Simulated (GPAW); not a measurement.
# TiSi (Cmmm) in GPAW: convergence with k mesh

Aim: find how far k mesh must go before the results for TiSi settle, at PBE. This setting moves, with any that are tied to it; all else stays.

All numbers are computed with GPAW 26.7.0; they aren't measurements. Logs are shortened: lines on timing, memory, paths and dates and some standing lists are left out, and cuts for length are marked. The log counts tension as positive stress, the text compression.

### 1 Starting point

Symmetry: Cmmm, No. 65, orthorhombic system. The conventional cell has a = 3.632 Å, b = 4.235 Å, c = 3.804 Å, α = 90.00°, β = 90.00°, γ = 90.00°. Ti (site symmetry mmm) is surrounded by 8 Si at 2.63 to 2.85 Å and 4 Ti at 2.79 Å. Si (site symmetry mmm) has 8 Ti at 2.63 to 2.85 Å and 4 Si at 2.79 Å as nearest neighbours.

The cell comes from a database or a generator and needn't be the stable form of this composition.

### 2 With k mesh 2 × 2 × 2

Input file run.py:

```python
from ase import Atoms
from ase.dft.bandgap import bandgap
from ase.io import write
from ase.units import GPa
from gpaw import GPAW, PW

atoms = Atoms(['Ti', 'Si'],
              cell=[[1.816178, -2.117624, 0.0],
                    [1.816178, 2.117624, 0.0],
                    [0.0, 0.0, 3.803934]],
              scaled_positions=[[0.5, 0.5, 0.0],
                                [0.0, 0.0, 0.5]],
              pbc=True)

calc = GPAW(mode=PW(600),
            xc='PBE',
            kpts={'size': (2, 2, 2), 'gamma': True},
            occupations={'name': 'fermi-dirac', 'width': 0.05},
            nbands=18,
            convergence={'density': 1e-05, 'energy': 1e-05},
            maxiter=100,
            txt='gpaw.txt')
atoms.calc = calc
energy = atoms.get_potential_energy()
forces = atoms.get_forces()
stress = atoms.get_stress()
calc.write('gs.gpw')
write('result.traj', atoms)
print(f'Energy: {energy:.6f} eV')
print('Forces (eV/A):')
print(forces.round(4))
print('Stress (GPa):', (stress / GPa).round(3))
print('Fermi level:', round(calc.get_fermi_level(), 4), 'eV')
print(f'Gap: {bandgap(calc)[0]:.4f} eV, direct: {bandgap(calc, direct=True)[0]:.4f} eV')
```

Potentials or basis: GPAW PAW data sets (gpaw-data 1.2.1), pw.

Run with:

```sh
$ OMP_NUM_THREADS=1 python run.py
```

gpaw.txt:

```text
__  _  _
 | _ |_)|_||  |
 |__||  | ||/\| - 26.7.0

Input parameters:
  mode=PW(ecut=600.0),
  convergence={'density': 1e-05, 'energy': 1e-05},
  kpts=MonkhorstPack(size=(2, 2, 2), gamma=True),
  maxiter=100,
  nbands=18,
  occupations=Occupations(name='fermi-dirac', width=0.05),
  xc=XC(name='PBE')

Diagonalizing LCAO Hamiltonian
Converting LCAO to pw mode

       Si

           Ti

Atoms  # Å, Bohr magnetons
|   | symbol |        x |        y |        z |    initial magnetic moments |
|---|--------|----------|----------|----------|-----------------------------|
| 0 |     Ti | 1.816178 | 0.000000 | 0.000000 | ( 0.0000,  0.0000,  0.0000) |
| 1 |     Si | 0.000000 | 0.000000 | 1.901967 | ( 0.0000,  0.0000,  0.0000) |

Unit cell  # Å
| periodic |        x |         y |        z |  lengths |    angles |
|----------|----------|-----------|----------|----------|-----------|
|      yes | 1.816178 | -2.117624 | 0.000000 | 2.789773 | 90.000000 |
|      yes | 1.816178 |  2.117624 | 0.000000 | 2.789773 | 90.000000 |
|      yes | 0.000000 |  0.000000 | 3.803934 | 3.803934 | 98.763987 |

Number of symmetries: 8
Symmetry operations  # r_c * U_cc + t_c -> r_c
|   | kind |            matrix            |
|---|------|------------------------------|
| 0 |  E   |  1, 0, 0,  0, 1, 0,  0, 0, 1 |
| 1 |  σ   |  1, 0, 0,  0, 1, 0,  0, 0,-1 |
| 2 |  σ   |  0, 1, 0,  1, 0, 0,  0, 0, 1 |
| 3 |  C2  |  0, 1, 0,  1, 0, 0,  0, 0,-1 |
| 4 |  σ   |  0,-1, 0, -1, 0, 0,  0, 0, 1 |
| 5 |  C2  |  0,-1, 0, -1, 0, 0,  0, 0,-1 |
| 6 |  C2  | -1, 0, 0,  0,-1, 0,  0, 0, 1 |
| 7 |  i   | -1, 0, 0,  0,-1, 0,  0, 0,-1 |

BZ-sampling:
  Number of BZ points: 8
  Number of IBZ points: 6

  Monkhorst-Pack size: [2, 2, 2]
  Monkhorst-Pack shift: [0.25, 0.25, 0.25]

K-points  # in reciprocal-cell coordinates
|   |                                coordinates |     weight |
|---|--------------------------------------------|------------|
| 0 | (  0.00000000,   0.00000000,   0.00000000) | 0.12500000 |
| 1 | (  0.00000000,   0.00000000,   0.50000000) | 0.12500000 |
| 2 | (  0.50000000,   0.00000000,   0.00000000) | 0.25000000 |
[... 81 lines left out ...]
  Converge bands: occupied
  niter=2

density mixing:
  MSR1-Mixer
  Pratt-step length: 0.05
  Maximum mixing coefficient: 0.75
  Old densities: 10
  SVD Regularization: 0.005
  Good broyden scale: 1.0
  Trust region scale: 1.0
  Backstep threshold: 4.0
  History deletion threshold: 6.0
  Fourier metric: weight=20.0, sigma=0.015

occupation numbers:
  Fermi-Dirac:
    width: 0.0500  # eV

poisson solver:
  ecut: 4800.0  # eV

xc functional:
  name: PBE with 2 nearest neighbor stencil

convergence criteria:
- Maximum integral of absolute [dens]ity change: 1e-05 electrons / valence electron
- Maximum [total energy] change in last 3 cyles: 1e-05 eV / valence electron
- Maximum integral of absolute [eigenst]ate change: 4e-08 eV^2 / valence electron
maximum number of iterations: 100

SCF iterations
|iter     | |      energy | eigst |  dens |
|---------|-|-------------|-------|-------|
|iter:   1| |  -14.775164 | +0.40 |       |
|iter:   2| |  -14.733844 | -2.70 | -1.18 |
|iter:   3| |  -14.555078 | -1.65 | -1.22 |
|iter:   4| |  -14.558393 | -3.14 | -1.76 |
|iter:   5| |  -14.558402 | -3.62 | -2.15 |
|iter:   6| |  -14.558515c| -4.34 | -2.59 |
|iter:   7| |  -14.558526c| -6.38 | -3.67 |
|iter:   8| |  -14.558529c| -7.47c| -4.13 |
|iter:   9| |  -14.558529c| -8.00c| -4.92 |
|iter:  10| |  -14.558529c| -8.74c| -6.23c|

Converged in 10 steps
Energy contributions relative to reference atoms: (reference = -31110.358532)

Energy contributions:
  Kinetic:          12.373959
  Coulomb:         -11.743295
  Zero:              0.008634
  External:          0.000000
  Xc:              -15.196364
  Entropy:          -0.002925
  Spinorbit:         0.000000
  ----------------------------
  Free energy:     -14.559991
  Extrapolated:    -14.558529

dipole moment: (-7.922103, 0.000000, -12.106159)  # |e|*Ang

Fermi level: 9.206
Eigenvalues  # (at kpt = [0.000, 0.000, 0.000])
| band index |      eig [eV] | occ [0-2] |
|------------|---------------|-----------|
|          0 |       -47.074 |     2.000 |
|          1 |       -23.563 |     2.000 |
|          2 |       -23.089 |     2.000 |
|          3 |       -22.854 |     2.000 |
|          4 |        -1.845 |     2.000 |
|          5 |         7.386 |     2.000 |
[... 8 lines left out ...]
|         14 |        18.312 |     0.000 |
|         15 |        22.277 |     0.000 |
|        ... |               |           |
|         17 |        27.391 |     0.000 |

No gap
No difference between direct/indirect transitions

Forces  # eV/Ang
|       x |       y |       z |
|---------|---------|---------|
| 0.00000 | 0.00000 | 0.00000 |  # Ti   0
| 0.00000 | 0.00000 | 0.00000 |  # Si   1

Stress tensor  # eV/Ang^3
|        x |        y |         z |
|----------|----------|-----------|
| 0.026715 | 0.000000 |  0.000000 |
| 0.000000 | 0.092404 |  0.000000 |
| 0.000000 | 0.000000 | -0.073655 |

# Writing to gs.gpw (mode='')
```

Wall time 4 s (1 thread of Arm Neoverse V1, shared host); peak memory 0.12 GiB.

Results:

```
Free energy            : -14.5600 eV
Pressure               : -2.4 GPa
Band gap on the k mesh : none (metal or under the smearing width)
```

### 3 With k mesh 3 × 3 × 2

Edit run.py of step 2 so:

```diff
@@ -16,3 +16,3 @@
             xc='PBE',
-            kpts={'size': (2, 2, 2), 'gamma': True},
+            kpts={'size': (3, 3, 2), 'gamma': True},
             occupations={'name': 'fermi-dirac', 'width': 0.05},
```

Potentials or basis: GPAW PAW data sets (gpaw-data 1.2.1), pw.

Run with:

```sh
$ OMP_NUM_THREADS=1 python run.py
```

It took 4.2 s on 1 thread of Arm Neoverse V1, shared host; peak memory 0.13 GiB.

Results:

- Free energy: -13.3473 eV
- Pressure: -2.4 GPa
- Band gap on the k mesh: none (metal or under the smearing width)

### 4 With k mesh 4 × 4 × 3

Edit run.py of step 3 so:

```diff
@@ -16,3 +16,3 @@
             xc='PBE',
-            kpts={'size': (3, 3, 2), 'gamma': True},
+            kpts={'size': (4, 4, 3), 'gamma': True},
             occupations={'name': 'fermi-dirac', 'width': 0.05},
```

Run with:

```sh
$ OMP_NUM_THREADS=1 python run.py
```

It took 6.1 s on 1 thread of Arm Neoverse V1, shared host; peak memory 0.13 GiB.

What came out:

| Quantity | Value |
| --- | --- |
| Free energy | -13.0903 eV |
| Pressure | -0.7 GPa |
| Band gap on the k mesh | none (metal or under the smearing width) |

### 5 With k mesh 5 × 5 × 4

Edit run.py of step 4 so:

```diff
@@ -16,3 +16,3 @@
             xc='PBE',
-            kpts={'size': (4, 4, 3), 'gamma': True},
+            kpts={'size': (5, 5, 4), 'gamma': True},
             occupations={'name': 'fermi-dirac', 'width': 0.05},
```

Run with:

```sh
$ OMP_NUM_THREADS=1 python run.py
```

Run time: 9.8 s. Hardware: 1 thread of Arm Neoverse V1, shared host; peak memory 0.13 GiB.

It converged, with:

```
Free energy            : -13.0635 eV
Pressure               : 0.3 GPa
Band gap on the k mesh : none (metal or under the smearing width)
```

### 6 With k mesh 6 × 6 × 5

Edit run.py of step 5 so:

```diff
@@ -16,3 +16,3 @@
             xc='PBE',
-            kpts={'size': (5, 5, 4), 'gamma': True},
+            kpts={'size': (6, 6, 5), 'gamma': True},
             occupations={'name': 'fermi-dirac', 'width': 0.05},
```

Potentials or basis: GPAW PAW data sets (gpaw-data 1.2.1), pw.

Run with:

```sh
$ OMP_NUM_THREADS=1 python run.py
```

Wall time 13 s (1 thread of Arm Neoverse V1, shared host); peak memory 0.14 GiB.

Results (log left out):

```yaml
Free_energy: -13.1116 eV
Pressure: 0.2 GPa
Band_gap_on_the_k_mesh: none (metal or under the smearing width)
```

### 7 With k mesh 7 × 7 × 5

Edit run.py of step 6 so:

```diff
@@ -16,3 +16,3 @@
             xc='PBE',
-            kpts={'size': (6, 6, 5), 'gamma': True},
+            kpts={'size': (7, 7, 5), 'gamma': True},
             occupations={'name': 'fermi-dirac', 'width': 0.05},
```

Run with:

```sh
$ OMP_NUM_THREADS=1 python run.py
```

Wall time 16 s (1 thread of Arm Neoverse V1, shared host); peak memory 0.15 GiB.

It converged, with:

```yaml
Free_energy: -13.1291 eV
Pressure: 0.0 GPa
Band_gap_on_the_k_mesh: none (metal or under the smearing width)
```

### 8 With k mesh 9 × 9 × 6

Edit run.py of step 7 so:

```diff
@@ -16,3 +16,3 @@
             xc='PBE',
-            kpts={'size': (7, 7, 5), 'gamma': True},
+            kpts={'size': (9, 9, 6), 'gamma': True},
             occupations={'name': 'fermi-dirac', 'width': 0.05},
```

Run with:

```sh
$ OMP_NUM_THREADS=1 python run.py
```

Run time: 30 s. Hardware: 1 thread of Arm Neoverse V1, shared host; peak memory 0.17 GiB.

Results (log left out):

```
Free energy            : -13.1201 eV
Pressure               : 0.3 GPa
Band gap on the k mesh : none (metal or under the smearing width)
```

### 9 With k mesh 11 × 11 × 8

Edit run.py of step 8 so:

```diff
@@ -16,3 +16,3 @@
             xc='PBE',
-            kpts={'size': (9, 9, 6), 'gamma': True},
+            kpts={'size': (11, 11, 8), 'gamma': True},
             occupations={'name': 'fermi-dirac', 'width': 0.05},
```

Potentials or basis: GPAW PAW data sets (gpaw-data 1.2.1), pw.

Run with:

```sh
$ OMP_NUM_THREADS=1 python run.py
```

It took 50 s on 1 thread of Arm Neoverse V1, shared host; peak memory 0.21 GiB.

Results (log left out):

- Free energy: -13.1311 eV
- Pressure: 0.1 GPa
- Band gap on the k mesh: none (metal or under the smearing width)

### 10 With k mesh 13 × 13 × 9

Edit run.py of step 9 so:

```diff
@@ -16,3 +16,3 @@
             xc='PBE',
-            kpts={'size': (11, 11, 8), 'gamma': True},
+            kpts={'size': (13, 13, 9), 'gamma': True},
             occupations={'name': 'fermi-dirac', 'width': 0.05},
```

Run with:

```sh
$ OMP_NUM_THREADS=1 python run.py
```

Run time: 63 s. Hardware: 1 thread of Arm Neoverse V1, shared host; peak memory 0.25 GiB.

It converged, with:

| Item | Value |
| --- | --- |
| Free energy | -13.1260 eV |
| Pressure | 0.1 GPa |
| Band gap on the k mesh | none (metal or under the smearing width) |

### 11 The series at a glance

```tsv
k mesh	energy less the tightest run, at zero smearing (meV/atom)	pressure (GPa)	SCF cycles	CPU time (s)	peak memory (GiB)
2 × 2 × 2	-718.89	-2.43	10	3.8	0.12
3 × 3 × 2	-111.17	-2.39	9	4.2	0.13
4 × 4 × 3	20.30	-0.72	10	6.1	0.13
5 × 5 × 4	33.39	0.27	10	9.8	0.13
6 × 6 × 5	7.13	0.24	10	13	0.14
7 × 7 × 5	-2.55	-0.01	10	16	0.15
9 × 9 × 6	3.54	0.30	10	30	0.17
11 × 11 × 8	-3.08	0.15	10	50	0.21
13 × 13 × 9	0.00	0.13	10	63	0.25
```

Against the tightest run, the pressure stays within 0.1 GPa from 11 × 11 × 8 on. Not settled before the last step: the energy (to 1 meV/atom). Meshes of other sizes hit other points, so gaps and Fermi surfaces needn't settle smoothly. The tightest run that finished is the yardstick and may itself not be fully converged.
